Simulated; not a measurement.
## Ru: the effect of functional

Ru:

```
Ru
1.0
     2.70580    0.00000    0.00000
    -1.35290    2.34329    0.00000
     0.00000    0.00000    4.28190
Ru
2
Direct
  0.66667 0.33333 0.75000
  0.33333 0.66667 0.25000
```

Alike in all runs:

* Program: an electronic-structure code
* Task: band structure
* Potentials or basis: all-electron LAPW, scalar-relativistic
* Basis error allowed: 0.001 eV/atom
* k mesh: 11 × 11 × 6
* Occupations: fermi-dirac, width 0.05 eV
* Spin: no spin polarisation

Question: One run gave: pressure -12.1 GPa. Which functional did it use?
A. r2SCAN
B. PBEsol
C. LDA

Answer: C.

```csv
functional,cutoff,pressure (GPa)
PBEsol,281 eV (chosen from the basis error),-6.2
LDA,280 eV (chosen from the basis error),-12.1
r2SCAN,281 eV (chosen from the basis error),-1.9
```

Runs at the PBE level aren't shown here.

Wall-clock times with 2 atoms in the input: LDA band structure, 26 s; PBEsol band structure, 26 s; r2SCAN band structure, 29 s. They ran on one thread of Arm Neoverse V1. This isn't a like-for-like benchmark. The hosts were shared, and the program was a development build.
